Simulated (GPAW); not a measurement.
The system is CrB2.

```
Cr B
1.0
     2.97000    0.00000    0.00000
    -1.48500    2.57210    0.00000
     0.00000    0.00000    3.07000
Cr B
1 2
Direct
  0.00000 0.00000 0.00000
  0.66667 0.33333 0.50000
  0.33333 0.66667 0.50000
```

| Quantity | Value |
| --- | --- |
| Program | GPAW 26.7.0 |
| Task | relaxation of cell and atoms |
| Functional | PBEsol |
| Dispersion | D4 |
| Potentials or basis | PAW data sets generated in the run's folder for this functional |
| Cutoff | 800 eV |
| Basis | pw |
| k mesh | 7 × 7 × 6 |
| Occupations | fermi-dirac, width 0.05 eV |
| Spin | collinear spin, ferromagnetic start |
| Starting moments | [3.0, 0.0, 0.0] μB |

At the start: pressure -14.0 GPa; volume 7.82 Å³/atom.

Question: Where does the relaxation end?

Answer: Over 8 steps the energy falls by 21.9 meV/atom and the volume is 7.36 Å³/atom (-5.9 %); space group P6/mmm (No. 191, to 0.05 Å); moment 0.87 μB per cell.

Step by step:
```tsv
step	energy change (eV)	largest force (eV/Å)	pressure (GPa)	volume (Å³)
1	0.0000	0.0000	-14.01	23.45
2	-0.0185	0.0000	-11.84	23.22
3	-0.0627	0.0001	1.38	22.03
4	-0.0635	0.0000	0.53	22.09
5	-0.0652	0.0002	-0.75	22.17
6	-0.0659	0.0002	-1.02	22.16
7	-0.0659	0.0002	-0.47	22.10
8	-0.0657	0.0001	-0.07	22.07
```

Final structure:
```cif
data_structure
_symmetry_space_group_name_H-M 'P 1'
_symmetry_Int_Tables_number 1
_cell_length_a 2.9418
_cell_length_b 2.9418
_cell_length_c 2.9444
_cell_angle_alpha 90.000
_cell_angle_beta 90.000
_cell_angle_gamma 120.000
_cell_volume 22.07
loop_
_atom_site_label
_atom_site_type_symbol
_atom_site_fract_x
_atom_site_fract_y
_atom_site_fract_z
_atom_site_occupancy
Cr1 Cr 0.00000 0.00000 0.00000 1
B1 B 0.66667 0.33333 0.50000 1
B2 B 0.33333 0.66667 0.50000 1
```

Caveat: each step starts from the last one's moments, so a moment once lost doesn't come back; the real-space grid changes only in steps as the cell moves; a cell with one magnetic atom can't hold antiferromagnetic order, which such compounds often take; pairwise dispersion overbinds metals, which lowers pressure and volume.

The PBEsol+D4 cell relaxation behind this (3 atoms in its input) took 6.6 min (wall time) on one thread of Intel Xeon Platinum 8375C (Ice Lake). The host was shared with other jobs, which can slow a run.
